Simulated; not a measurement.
**Magnetic orders of ZrCo3B2**

The calculation used DFT r2SCAN, scalar-relativistic, plane waves, PAW.

```
Zr Co B
1.0
     4.86300    0.00000    0.00000
    -2.43150    4.21148    0.00000
     0.00000    0.00000    3.04300
Zr Co B
1 3 2
Direct
  0.00000 0.00000 0.00000
  0.50000 0.00000 0.50000
  0.50000 0.50000 0.50000
  0.00000 0.50000 0.50000
  0.33333 0.66667 0.00000
  0.66667 0.33333 0.00000
```

| Item | Value |
| --- | --- |
| plane-wave cutoff | 500 eV |
| Γ-centred k-mesh | 12×12×12 |
| occupation rule | Gaussian smearing, 0.1 eV |
| list of starting moments (μB, in atom order) | 0 4.5 4.5 4.5 0 0 |
| check for lower electronic states after the SCF | off |

All runs keep this geometry, which isn't relaxed for the lowest state (largest force there 0.000 eV/Å, pressure -5.9 GPa) and needn't be a stable compound; relaxing each order can shift differences of a few meV. Site moments are spin moments in atom-centred spheres that scale with the neighbour distance. The states are those that the runs reached from these starts; a lower one can exist. No antiferromagnetic start is among these.

```json
{"start": "no spin", "ends": "non-magnetic", "energy above lowest (meV/atom)": "0.00", "site moments (μB)": "none over 0.05", "gap on mesh (eV)": "metal", "P (GPa)": "-5.9"}
{"start": "large parallel starting moments", "ends": "non-magnetic", "energy above lowest (meV/atom)": "0.00", "site moments (μB)": "none over 0.05", "gap on mesh (eV)": "metal", "P (GPa)": "-5.9"}
```

Cost: 2 runs of about 7.8 core-minutes in all, on Arm Neoverse V2 (shared hosts).